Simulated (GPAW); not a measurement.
The system is SnSe.

```xyz
2
Lattice="0.0000 3.0100 3.0100 3.0100 0.0000 3.0100 3.0100 3.0100 0.0000" Properties=species:S:1:pos:R:3 pbc="T T T"
Sn    0.0000    0.0000    0.0000
Se    3.0100    3.0100    3.0100
```

Measurements of this composition are mostly on another form, of space group No. 62.

| Quantity | Value |
| --- | --- |
| Program | GPAW 26.7.0 |
| Task | relaxation of cell and atoms |
| Functional | RPBE |
| Dispersion | D4 |
| Potentials or basis | the program's PAW data sets (release 1.2.1) made for this functional |
| Cutoff | 600 eV |
| Basis | pw |
| k mesh | 8 × 8 × 8 |
| Occupations | fermi-dirac, width 0.05 eV |
| Spin | no spin polarisation |

At the start: pressure -1.8 GPa; volume 27.27 Å³/atom.

How do energy, volume and symmetry change on relaxing?

Over 4 steps the energy falls by 6.7 meV/atom and the volume is 26.22 Å³/atom (-3.9 %); space group Fm-3m (No. 225, to 0.05 Å).

The path:
```csv
step,energy change (eV),largest force (eV/Å),pressure (GPa),volume (Å³)
1,0.0000,0.0000,-1.81,54.54
2,-0.0039,0.0000,-1.60,54.18
3,-0.0116,0.0000,0.77,51.67
4,-0.0134,0.0000,-0.07,52.44
```

Final structure:
```xyz
2
Lattice="0.0000 2.9708 2.9708 2.9708 0.0000 2.9708 2.9708 2.9708 0.0000" Properties=species:S:1:pos:R:3 pbc="T T T"
Sn    0.0000    0.0000    0.0000
Se    2.9708    2.9708    2.9708
```

Caveat: the real-space grid changes only in steps as the cell moves.

The RPBE+D4 cell relaxation behind this (2 atoms in its input) took 2.3 min on one thread of Arm Neoverse V1. The host was shared, so the time is rough.
